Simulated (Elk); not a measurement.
# BiTe (Fm-3m) in Elk: equation of state

How stiff is BiTe in PBE, and what volume does it want? The cell is scaled to several volumes.

All numbers are computed with Elk 11.2.3 (patched build); they aren't measurements. Logs are shortened: lines on timing, memory, paths and dates and some standing lists are left out, and cuts for length are marked.

## (1) The structure

It takes space group Fm-3m (No. 225, cubic). Conventional cell: a = 6.470 Å, b = 6.470 Å, c = 6.470 Å, α = 90.00°, β = 90.00°, γ = 90.00°. Bi (site symmetry m-3m) is surrounded by 6 Te at 3.23 Å. Te (site symmetry m-3m) has 6 Bi at 3.23 Å as nearest neighbours.

## (2) Equation of state, PBE, 31.82 Å³/atom (volume scaled by 0.94)

File elk.in:

```
tasks
  0

xctype
  20

rgkmax
  8.0

gmaxvr
  16.0

lmaxapw
  10

lmaxo
  8

nrmtscf
  1.5

nxlo
  2

lorbcnd
  .true.

nempty
  8

epspot
  1e-06

epsengy
  1e-05

maxscl
  120

stype
  3

swidth
  0.001837466

tforce
  .true.

sppath
  './'

avec
  0.00000000000 5.98846850622 5.98846850622
  5.98846850622 0.00000000000 5.98846850622
  5.98846850622 5.98846850622 0.00000000000

atoms
  2
  'Bi.in'
  1
  0.0000000000 0.0000000000 0.0000000000   0.000 0.000 0.000
  'Te.in'
  1
  0.5000000000 0.5000000000 0.5000000000   0.000 0.000 0.000

ngridk
  7 7 7
```

File Bi.in:

```
 'Bi'                                       : spsymb
 'bismuth'                                  : spname
  -83.0000                                  : spzn
   380947.9285                              : spmass
  0.219529E-06    2.8000    49.7254    700    : rminsp, rmt, rmaxsp, nrmt
  24                                        : nstsp
   1   0   1   2.00000  T                   : nsp, lsp, ksp, occsp, spcore
   2   0   1   2.00000  T
   2   1   1   2.00000  T
   2   1   2   4.00000  T
   3   0   1   2.00000  T
   3   1   1   2.00000  T
   3   1   2   4.00000  T
   3   2   2   4.00000  T
   3   2   3   6.00000  T
   4   0   1   2.00000  T
   4   1   1   2.00000  T
   4   1   2   4.00000  T
   4   2   2   4.00000  T
   4   2   3   6.00000  T
   4   3   3   6.00000  T
   4   3   4   8.00000  T
   5   0   1   2.00000  T
   5   1   1   2.00000  T
   5   1   2   4.00000  T
   5   2   2   4.00000  F
   5   2   3   6.00000  F
   6   0   1   2.00000  F
   6   1   1   1.00000  F
   6   1   2   2.00000  F
   1                                        : apword
    0.1500   0  F                           : apwe0, apwdm, apwve
   0                                        : nlx
   5                                        : nlorb
   0   2                                    : lorbl, lorbord
    0.1500   0  F                           : lorbe0, lorbdm, lorbve
    0.1500   1  F
   1   2                                    : lorbl, lorbord
    0.1500   0  F                           : lorbe0, lorbdm, lorbve
    0.1500   1  F
   2   2                                    : lorbl, lorbord
    0.1500   0  F                           : lorbe0, lorbdm, lorbve
    0.1500   1  F
   2   2                                    : lorbl, lorbord
    0.1500   0  F                           : lorbe0, lorbdm, lorbve
   -0.9498   0  T
   0   2                                    : lorbl, lorbord
    0.1500   0  F                           : lorbe0, lorbdm, lorbve
   -0.5393   0  T
```

File Te.in:

```
 'Te'                                       : spsymb
 'tellurium'                                : spname
  -52.0000                                  : spzn
   232600.5708                              : spmass
  0.277350E-06    2.6000    40.9670    600    : rminsp, rmt, rmaxsp, nrmt
  17                                        : nstsp
   1   0   1   2.00000  T                   : nsp, lsp, ksp, occsp, spcore
   2   0   1   2.00000  T
   2   1   1   2.00000  T
   2   1   2   4.00000  T
   3   0   1   2.00000  T
   3   1   1   2.00000  T
   3   1   2   4.00000  T
   3   2   2   4.00000  T
   3   2   3   6.00000  T
   4   0   1   2.00000  T
   4   1   1   2.00000  T
   4   1   2   4.00000  T
   4   2   2   4.00000  F
   4   2   3   6.00000  F
   5   0   1   2.00000  F
   5   1   1   2.00000  F
   5   1   2   2.00000  F
   1                                        : apword
    0.1500   0  F                           : apwe0, apwdm, apwve
   0                                        : nlx
   5                                        : nlorb
   0   2                                    : lorbl, lorbord
    0.1500   0  F                           : lorbe0, lorbdm, lorbve
    0.1500   1  F
   1   2                                    : lorbl, lorbord
    0.1500   0  F                           : lorbe0, lorbdm, lorbve
    0.1500   1  F
   2   2                                    : lorbl, lorbord
    0.1500   0  F                           : lorbe0, lorbdm, lorbve
    0.1500   1  F
   2   2                                    : lorbl, lorbord
    0.1500   0  F                           : lorbe0, lorbdm, lorbve
   -1.5022   0  T
   0   2                                    : lorbl, lorbord
    0.1500   0  F                           : lorbe0, lorbdm, lorbve
   -0.5594   0  T
```

Potentials or basis: APW+lo with extra local orbitals.

Command:

```
$ OMP_NUM_THREADS=4 elk
```

INFO.OUT:

```text
┌─────────────────────────┐
│ Elk code version 11.2.3 │
└─────────────────────────┘

All units are atomic (Hartree, Bohr, etc.)

┌─────────────────────────────────────────────────┐
│ Ground-state run starting from atomic densities │
└─────────────────────────────────────────────────┘

Lattice vectors :
   0.000000000       5.988468506       5.988468506
   5.988468506       0.000000000       5.988468506
   5.988468506       5.988468506       0.000000000

Reciprocal lattice vectors :
 -0.5246070260      0.5246070260      0.5246070260
  0.5246070260     -0.5246070260      0.5246070260
  0.5246070260      0.5246070260     -0.5246070260

Unit cell volume      :    429.5139814
Brillouin zone volume :   0.5775137113

Muffin-tin inner radius fraction :   0.1000000000E-01

Nuclei treated as point charges

Species : 1 (Bi)
 parameters loaded from : Bi.in
 name : bismuth
 nuclear charge    :   -83.00000000
 electronic charge :    83.00000000
 atomic mass :    380947.9285
 muffin-tin radius :    2.800000000
 number of radial points in muffin-tin :   1049
 inner part over the whole radius :   0.9974849821E-02
 number on inner part of muffin-tin    :    761
 approximate nuclear radius :   0.1052171418E-03
 number of mesh points to nuclear radius :    412
 atomic positions (lattice), magnetic fields (Cartesian) :
  1 :   0.00000000  0.00000000  0.00000000    0.00000000  0.00000000  0.00000000

Species : 2 (Te)
 parameters loaded from : Te.in
 name : tellurium
 nuclear charge    :   -52.00000000
 electronic charge :    52.00000000
 atomic mass :    232600.5708
 muffin-tin radius :    2.600000000
 number of radial points in muffin-tin :    897
 inner part over the whole radius :   0.9944717976E-02
 number on inner part of muffin-tin    :    646
 approximate nuclear radius :   0.8944870508E-04
 number of mesh points to nuclear radius :    338
 atomic positions (lattice), magnetic fields (Cartesian) :
  1 :   0.50000000  0.50000000  0.50000000    0.00000000  0.00000000  0.00000000

Total number of atoms per unit cell :    2
Total muffin-tin volume :    165.5744992
 ratio of muffin-tin to unit cell volume :   0.3854926880

Spin treatment :
 spin-unpolarised

Number of Bravais lattice symmetries :   48
Number of crystal symmetries         :   48
Crystal has inversion symmetry
Real symmetric eigensolver will be used

k-point grid :      7     7     7
k-point offset :    0.000000000       0.000000000       0.000000000
k-point set is reduced with full crystal symmetry group
Total number of k-points :       20

Muffin-tin radius times maximum |G+k| :    8.000000000
 using average radius
Maximum |G+k| for APW functions       :    2.962962963
Maximum (1/2)|G+k|²                   :    4.389574760
Maximum |G| for potential and density :    16.00000000
Constant for pseudocharge density :   11
 order of it for each species :   18  18
 order of it for pair densities of each species (exact exchange by exxq0 0: 20) :   14  12
Radial integration step length :    1

G-vector grid sizes :     45    45    45
Number of G-vectors :    29627

Maximum angular momentum used for
 APW functions            :   10
 outer part of muffin-tin :    8
 inner part of muffin-tin :    2

Total nuclear charge    :   -135.0000000
Total core charge       :    104.0000000
Total valence charge    :    31.00000000
Total excess charge     :    0.000000000
Total electronic charge :    135.0000000

Effective Wigner radius, rₛ :   0.9123993682

Number of empty states         :     16
Total number of valence states :     32
Total number of core states    :    104

Conduction state local-orbitals added automatically
Third-order local-orbitals added for an l without core states : F
Total number of local-orbitals :    224

Exchange-correlation functional :     20     0     0
[... 21 lines left out ...]

Energies :
 Fermi                       :     0.11640009095273
 sum of occupied eigenvalues :     -17519.315531355
 electron kinetic            :      32434.174112395
 core electron kinetic       :      32119.383300860
 Coulomb                     :     -60238.459694223
 Coulomb potential           :     -49187.407108901
 nuclear-nuclear             :     -2228.8317991285
 electron-nuclear            :     -66867.347551868
 Madelung                    :     -35644.756139773
 xc potential                :     -766.08253484823
 exchange                    :     -566.94800176378
 correlation                 :     -7.9441282380985
 electron entropic           :    -0.75662178838652E-03
 total energy                :     -28379.178468452

Density of states at Fermi energy :    74.60810478
 (states/Hartree/unit cell)

Estimated indirect band gap :   0.2464919698E-02
 from k-point 8 to k-point 6
Estimated direct band gap   :   0.2502484337E-02
 at k-point 8

Charges :
 core                        :    104.0000000
 valence                     :    31.00000000
 interstitial                :    4.004247415
 muffin-tins (core leakage)
[... 15 lines left out ...]
 sum of occupied eigenvalues :     -17519.184038499
 electron kinetic            :      32431.605379677
 core electron kinetic       :      32117.306055805
 Coulomb                     :     -60238.465126697
 Coulomb potential           :     -49187.364677947
 nuclear-nuclear             :     -2228.8317991285
 electron-nuclear            :     -66867.396907552
 Madelung                    :     -35644.782787723
 xc potential                :     -763.42474022887
 exchange                    :     -566.94881451552
 correlation                 :     -7.9441342780549
 electron entropic           :    -0.75701025787594E-03
 total energy                :     -28381.753452824

Density of states at Fermi energy :    74.65672146
 (states/Hartree/unit cell)

Estimated indirect band gap :   0.2455742003E-02
 from k-point 8 to k-point 6
Estimated direct band gap   :   0.2513108256E-02
 at k-point 8

Charges :
 core                        :    104.0000000
 valence                     :    31.00000000
 interstitial                :    4.003432355
 muffin-tins (core leakage)
  species : 1 (Bi)
   atom 1                    :    81.06494813     (  0.6912558652E-03)
  species : 2 (Te)
   atom 1                    :    49.93161952     (  0.4035926123E-03)
 total in muffin-tins        :    130.9965676
 total calculated charge     :    134.9988246
 total charge                :    135.0000000
 error                       :   0.1175435183E-02

RMS change in Kohn-Sham potential (target) :   0.1309017034     (  0.1000000000E-05)
Absolute change in total energy (target)   :    2.574984372     (  0.1000000000E-04)

[... 13 loops left out; their totals and residuals stand in TOTENERGY.OUT and RMSDVS.OUT ...]

┌──────────────────┐
│ Loop number : 16 │
└──────────────────┘

Energies :
 Fermi                       :     0.25261172024263
 sum of occupied eigenvalues :     -17501.771159941
 electron kinetic            :      32434.396836633
 core electron kinetic       :      32118.048659414
 Coulomb                     :     -60237.936354614
 Coulomb potential           :     -49184.265361933
 nuclear-nuclear             :     -2228.8317991285
 electron-nuclear            :     -66868.997506417
 Madelung                    :     -35645.803673647
 xc potential                :     -751.90263464046
 exchange                    :     -566.98485882190
 correlation                 :     -7.9439678118361
 electron entropic           :    -0.78237475233958E-03
 total energy                :     -28378.469126989

Density of states at Fermi energy :    78.08087641
 (states/Hartree/unit cell)

Estimated indirect band gap :   0.7327905688E-03
 from k-point 5 to k-point 8
Estimated direct band gap   :   0.2201910028E-02
 at k-point 8

Charges :
 core                        :    104.0000000
 valence                     :    31.00000000
 interstitial                :    3.925886746
 muffin-tins (core leakage)
  species : 1 (Bi)
   atom 1                    :    81.14766235     (  0.6717833284E-03)
  species : 2 (Te)
   atom 1                    :    49.92645091     (  0.3977304048E-03)
 total in muffin-tins        :    131.0741133
 total calculated charge     :    134.9988538
 total charge                :    135.0000000
 error                       :   0.1146196797E-02

RMS change in Kohn-Sham potential (target) :   0.1171361700E-07 (  0.1000000000E-05)
Absolute change in total energy (target)   :   0.4113495379E-05 (  0.1000000000E-04)

Convergence targets achieved

┌──────────────────┐
│ Loop number : 17 │
└──────────────────┘

Energies :
 Fermi                       :     0.25261172062961
 sum of occupied eigenvalues :     -17501.771159920
 electron kinetic            :      32434.396836576
 core electron kinetic       :      32118.048659227
 Coulomb                     :     -60237.936354588
 Coulomb potential           :     -49184.265361987
 nuclear-nuclear             :     -2228.8317991285
 electron-nuclear            :     -66868.997506305
 Madelung                    :     -35645.803673595
 xc potential                :     -751.90263450926
 exchange                    :     -566.98485881869
 correlation                 :     -7.9439678124124
 electron entropic           :    -0.78237476553663E-03
 total energy                :     -28378.469127018

Density of states at Fermi energy :    78.08087831
 (states/Hartree/unit cell)

Estimated indirect band gap :   0.7327902481E-03
 from k-point 5 to k-point 8
Estimated direct band gap   :   0.2201909361E-02
 at k-point 8

Charges :
 core                        :    104.0000000
 valence                     :    31.00000000
 interstitial                :    3.925886765
 muffin-tins (core leakage)
  species : 1 (Bi)
   atom 1                    :    81.14766233     (  0.6717833283E-03)
  species : 2 (Te)
   atom 1                    :    49.92645090     (  0.3977304052E-03)
 total in muffin-tins        :    131.0741132
 total calculated charge     :    134.9988538
 total charge                :    135.0000000
 error                       :   0.1146196797E-02

┌──────────────────────────────┐
│ Self-consistent loop stopped │
└──────────────────────────────┘

Warning : core states of species 1 leak from the muffin-tin :   0.6717833283E-03

Warning : core states of species 2 leak from the muffin-tin :   0.3977304052E-03

Wrote STATE.OUT

Warning : forces can be off the total's slope at a low rgkmax or by a GGA

Forces :
 species :    1 (Bi)
  atom :    1
   Hellmann-Feynman          :     0.00000000    0.00000000   -0.00000000
   IBS                       :    -0.00000000   -0.00000000    0.00000000
   total force               :    -0.00000000   -0.00000000   -0.00000000
   total magnitude           :     0.00000000
 species :    2 (Te)
  atom :    1
   Hellmann-Feynman          :     0.00000000   -0.00000000   -0.00000000
   IBS                       :    -0.00000000    0.00000000    0.00000000
   total force               :     0.00000000    0.00000000    0.00000000
   total magnitude           :     0.00000000
```

Wall time 9.6 s (4 threads of AMD EPYC 9R45 (Zen 5), shared host); peak memory 0.2 GiB.

What came out:

| Property | Result |
| --- | --- |
| Free energy | -772217.4845 eV |
| Band gap on the k mesh | none (metal or under the smearing width) |
| Density of states at the Fermi level | 2.87 states/eV per cell |

Caveat: spin-orbit coupling is left out, which moves the levels of the heavy elements; some core charge leaks from the spheres.

[end of part 1 of 2]
